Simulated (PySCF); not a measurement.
# C5H5N: electronic structure in real space

Aim: take C5H5N and analyse its density (charges, bond critical points, surface potential) and pull one bond apart with RHF, UHF and CASSCF.

The runs use PySCF 2.14.0; levels as typed in each script, gas phase, geometry from GFN2-xTB.

### Step 1. The system as given

11 atoms, charge 0, spin multiplicity 1.

Bond lengths: C1–C2 1.386 Å, C1–C6 1.386 Å, C1–H7 1.081 Å, C2–C3 1.387 Å, C2–H8 1.079 Å, C3–N4 1.322 Å, C3–H9 1.083 Å, N4–C5 1.322 Å, C5–C6 1.387 Å, C5–H10 1.083 Å, C6–H11 1.079 Å. Angles: C2–C1–C6 118.7°, C2–C1–H7 120.7°, C6–C1–H7 120.7°, C1–C2–C3 118.2°, C1–C2–H8 121.1°, C3–C2–H8 120.7°, C2–C3–N4 123.4°, C2–C3–H9 121.1°, N4–C3–H9 115.5°, C3–N4–C5 118.1°, N4–C5–C6 123.4°, N4–C5–H10 115.5°, C6–C5–H10 121.1°, C1–C6–C5 118.2°, C1–C6–H11 121.1°, C5–C6–H11 120.7°.

As a file:

```xyz
11

C    -0.00241    1.37360    0.00000
C    -1.19318    0.66485    0.00000
C    -1.13211   -0.72082    0.00000
N     0.00246   -1.39887    0.00000
C     1.13455   -0.71697    0.00000
C     1.19092    0.66889    0.00000
H    -0.00435    2.45444    0.00000
H    -2.14489    1.17360    0.00000
H    -2.03341   -1.32050    0.00000
H     2.03789   -1.31359    0.00000
H     2.14090    1.18087    0.00000
```

### Step 2. Density, bond paths and surface potential (PBE/def2-svpd)

Contents of input.py:

```python
import numpy as np
from pyscf import gto, scf, dft
from pyscf.scf import atom_ks, atom_hf
from scipy.linalg import block_diag

def solve(mol, dm0=None, hcore=None):
    mf = (dft.UKS if mol.spin else dft.RKS)(mol, xc='pbe')
    mf.grids.level = 3
    mf = mf.density_fit(auxbasis='def2-universal-jkfit')
    mf.conv_tol, mf.max_cycle = 1e-8, 80
    if hcore is not None:
        mf.get_hcore = lambda *args: hcore
    mf.kernel(dm0)
    if not mf.converged:
        mf = mf.newton().run(mf.mo_coeff, mf.mo_occ, max_cycle=30)
    assert mf.converged, 'SCF not converged'
    return mf

mol = gto.M(atom='''
C     -0.00241     1.37360     0.00000
C     -1.19318     0.66485     0.00000
C     -1.13211    -0.72082     0.00000
N      0.00246    -1.39887     0.00000
C      1.13455    -0.71697     0.00000
C      1.19092     0.66889     0.00000
H     -0.00435     2.45444     0.00000
H     -2.14489     1.17360     0.00000
H     -2.03341    -1.32050     0.00000
H      2.03789    -1.31359     0.00000
H      2.14090     1.18087     0.00000
''', basis='def2-svpd', charge=0, spin=0, verbose=4)
mf = solve(mol)
mf.analyze()
# spherically averaged free atoms, for the promolecule
atm = atom_ks.get_atm_nrks(mol, xc='pbe')
pro = block_diag(*[(atm[a[0]][2] * atm[a[0]][3]) @ atm[a[0]][2].T for a in mol._atom])
np.savez('result.npz', e=mf.e_tot, c=mf.mo_coeff, occ=mf.mo_occ, eps=mf.mo_energy, pro=pro, dip=mf.dip_moment(verbose=0), s2=mf.spin_square()[0])
```

On the command line:

```sh
$ OMP_NUM_THREADS=1 python input.py
```

### Step 4. Stretching a bond (def2-svp)

Contents of input.py:

```python
import numpy as np
from pyscf import gto, scf, mcscf

mol = gto.M(atom='''
C     -0.00241     1.37360     0.00000
C     -1.19318     0.66485     0.00000
C     -1.13211    -0.72082     0.00000
N      0.00246    -1.39887     0.00000
C      1.13455    -0.71697     0.00000
C      1.19092     0.66889     0.00000
H     -0.00435     2.45444     0.00000
H     -2.14489     1.17360     0.00000
H     -2.03341    -1.32050     0.00000
H      2.03789    -1.31359     0.00000
H      2.14090     1.18087     0.00000
''', basis='def2-svp', charge=0, spin=0, verbose=4)
# stretch the bond between atoms 6 and 11, from long to short, fragments rigid
a, b, move = 5, 10, [10]
xyz = mol.atom_coords(unit='Angstrom')
u = xyz[b] - xyz[a]
r0 = np.linalg.norm(u)
rows, last, dm_u = [], None, None
for r in [3.0, 2.35, 1.93, 1.66, 1.44, 1.28, 1.18, 1.07, 0.98]:
    new = xyz.copy()
    new[move] += u / r0 * (r - r0)
    m = mol.set_geom_(new, unit='Angstrom', inplace=False)
    rhf = scf.RHF(m).density_fit(auxbasis='def2-universal-jkfit').run()
    uhf = scf.UHF(m).density_fit(auxbasis='def2-universal-jkfit').newton()
    if dm_u is None:
        c = rhf.mo_coeff
        h = m.nelectron // 2 - 1
        ca, cb = c.copy(), c.copy()
        ca[:, h], cb[:, h] = (c[:, h] + c[:, h + 1]) / 2**.5, (c[:, h] - c[:, h + 1]) / 2**.5
        dm_u = np.array([x[:, :h + 1] @ x[:, :h + 1].T for x in (ca, cb)])
    uhf.kernel(dm0=dm_u)
    for _ in range(3):
        c, _, stable, _ = uhf.stability(return_status=True)
        if stable:
            break
        uhf.kernel(c, uhf.mo_occ)
    dm_u = uhf.make_rdm1()
    mc = mcscf.CASSCF(rhf, 2, 2)
    mc.natorb = True
    mc.fix_spin_(ss=0)
    guess = mcscf.addons.make_natural_orbitals(uhf)[1] if last is None else mcscf.project_init_guess(mc, last.mo_coeff, last.mol)
    mc.kernel(guess)
    last = mc
    act = slice(mc.ncore, mc.ncore + mc.ncas)
    print('r %.3f  RHF %.6f  UHF %.6f  <S^2> %.3f  CASSCF %.6f  occupations' % (r, rhf.e_tot, uhf.e_tot, uhf.spin_square()[0], mc.e_tot), mc.mo_occ[act].round(4))
    rows.append((new, rhf.e_tot, uhf.e_tot, uhf.spin_square()[0], mc.e_tot, mc.mo_occ[act], mc.mo_coeff[:, act], dm_u[0] - dm_u[1], rhf.converged and uhf.converged and mc.converged))
    np.savez('result.npz', **{k: [row[i] for row in rows] for i, k in enumerate('xyz rhf uhf s2 cas occ c spin ok'.split())})
```

(Steps that only read results are left out.)

Q: Predict the outcome of this session. Wanted: dipole moment; HOMO, LUMO.

**Answer**, as computed:

| quantity | value |
| --- | --- |
| dipole moment (PBE/def2-svpd) | 2.18 D |
| HOMO, LUMO (PBE/def2-svpd) | -5.80, -1.78 eV |
| cost of the stretch to 3.0 Å, CASSCF and RHF (def2-svp) | 4.6 and 7.9 eV |

**Reading.** At PBE/def2-svpd: The highest Hirshfeld charge is on H7 (+0.05 e), the lowest on N4 (−0.15 e). Measured dipole moment of C5H5N: 2.19 D (NIST CCCBDB Release 22 (SRD 101), experimental dipoles). This calculation gives 2.18 D (-0.01 D). The geometry is from GFN2-xTB, and vibration is left out. RHF rises too steeply at long distance, since it keeps both electrons in one orbital and so mixes in ionic fragments. The geometry was not optimised at these levels.

**Sources of the measured values.**

Pyridine, C₅H₅N: measured properties of the free molecule

Energy-resolved positron annihilation on the gas gives a positron-molecule binding energy of 186 ± 5 meV [1]. It is read from the downshift of the C–H stretch resonance, which appears as a single prominent, well-resolved peak near 0.19 eV, with a broad, fairly flat region of enhanced annihilation below it [1].

The other values are compiled ones from reference works and serve as general checks rather than fine tests.

For removal of an electron, the first ionization energy is listed as 9.26 eV [4] and 9.30 eV [5]. Both lie close to the adiabatic threshold, so they are best compared with the energy difference between the relaxed cation and the relaxed neutral molecule; a vertical ionization energy is higher by a few tenths of an eV. For electron attachment, the vertical affinity is −0.60 eV [5]: the anion is a short-lived resonance that lies above the neutral molecule and a free electron, not a bound state.

Among electric properties, the dipole moment is given as 2.19 D in two reference works [2, 3], and the positron study quotes the same figure [1]. The mean polarisability is 9.5 Å³ at 298 K in one compilation [2]; another gives 9.20 Å³ [6], an older electronic value that probably comes from solution data.

Nuclear quadrupole coupling probes the electric field gradient at nitrogen. The largest principal component of the ¹⁴N coupling, eQq/h, is −4.88 ± 0.04 MHz, with an asymmetry parameter of 0.405 ± 0.005 in magnitude [8]. These are older gas-phase values; later microwave work gives a coupling slightly larger in magnitude.

Structural data give a ring C–N bond length of 1.33 Å and a C–N–C angle of 117° [7]. Both are rounded, and the bond length is slightly short against microwave structures, so it should not be used to test differences of about 0.01 Å.

Sources

[1] "Positron annihilation and binding in aromatic and other ring molecules" (2023, arXiv:2312.02779)
[2] a printed reference work, on solvent effects in anion coordination chemistry
[3] a printed reference work, on electric dipole moments of organic molecules
[4] a printed reference work, on atmospheric pressure photoionization in mass spectrometry
[5] a printed reference work, on absolute electronegativity and hardness of atoms and ligands
[6] a printed reference work, on dielectric and polar properties of organic molecules
[7] a printed reference work, on structures of covalent nitrogen compounds and metal amides
[8] a printed reference work, on nuclear quadrupole coupling constants of molecules

NIST CCCBDB Release 22 (SRD 101), experimental dipoles reports, for the gas of C5H5N: dipole moment 2.19 D.

Of two timed runs behind this (inputs of 11 atoms), the shorter needed 15 s of wall time and the longer 3.1 min, on one thread of Intel Xeon 6975P-C (Granite Rapids). The hosts were shared with other jobs.
